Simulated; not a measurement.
Crystal: CuTe.

```
Te Cu
1.0
     3.15500    0.00000    0.00000
     0.00000    4.09200    0.00000
     0.00000    0.00000    6.95600
Te Cu
2 2
Direct
  0.50000 0.50000 0.77870
  0.00000 0.00000 0.22130
  0.50000 0.00000 0.54730
  0.00000 0.50000 0.45270
```

Base run:

```yaml
Program: an electronic-structure code
Functional: LDA
Potentials_or_basis: all-electron LAPW, scalar-relativistic
Cutoff: 269 eV (chosen from the basis error)
Basis_error_allowed: 0.002 eV/atom
k_mesh: 8 × 7 × 4
Occupations: fermi-dirac, width 0.05 eV
Spin: no spin polarisation
```

Its results: pressure -5.0 GPa; largest force 0.520 eV/Å.

Problem. The run is repeated on the same cell with these changes: functional from LDA to PBEsol. What comes out?

Solution. Pressure -2.7 GPa; largest force 0.281 eV/Å.

PBEsol binds less tightly than LDA, so the same cell stands under more pressure.

Caveats: this functional lacks dispersion, which binds the layers, so the pressure and a relaxed spacing across them are unreliable (some runs).

Wall-clock times with 4 atoms in the input: PBEsol band structure, 44 s; LDA band structure, 44 s. They ran on 2 threads of Arm Neoverse V2. The times give a sense of scale, and aren't a controlled comparison. The hosts were shared, and the program was a development build.
